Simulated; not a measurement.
## CdAg: changes ranked by their effect on the pressure

```yaml
crystal:
  lattice:
    - [3.33000, 0.00000, 0.00000]
    - [0.00000, 3.33000, 0.00000]
    - [0.00000, 0.00000, 3.33000]
  atoms:
    - { symbol: Cd, position: [0.50000, 0.50000, 0.50000] }
    - { symbol: Ag, position: [0.00000, 0.00000, 0.00000] }
```

Atoms are numbered in the order listed.

The cell is COD entry 9008796, as deposited and not checked against the literature; nothing was relaxed.

The calculation used DFT, PBE, all-electron LAPW, scalar-relativistic.

Sampling and basis: a Γ-centred 12×12×12 k mesh, Fermi–Dirac smearing of 0.05 eV, basis error target 0.25 meV/atom, no spin polarisation.

In this reference run the pressure is 4.4 GPa (positive in compression). Each change below is made alone, on the same k mesh, with fractional coordinates held unless an atom is moved; x, y and z are the Cartesian axes.

(1) One change shifts the pressure by +2.1 GPa. Which?
A. equal xy, yz and zx engineering shear strains of +1 %
B. volume scaled by 0.98
C. no relativity
D. functional r2scan
E. functional lda
F. functional pbesol

## Answers

(1) B. The others give: equal xy, yz and zx engineering shear strains of +1 %, 0.0 GPa; functional lda, -10.1 GPa; no relativity, +5.7 GPa; functional r2scan, -3.1 GPa; functional pbesol, -6.1 GPa.

Timing: 7 timed runs behind this (inputs of 2 atoms) needed 35 to 91 s of wall time each (median 39 s), on one thread of Arm Neoverse V1 (where recorded). Launch command of the longest: `dft run input.yaml --threads 1 --pin off --max-ram 2048MiB --backend cpu --events-out ev --progress --plain --runs-dir out`. Some hosts were shared with other jobs. The program was a development build.
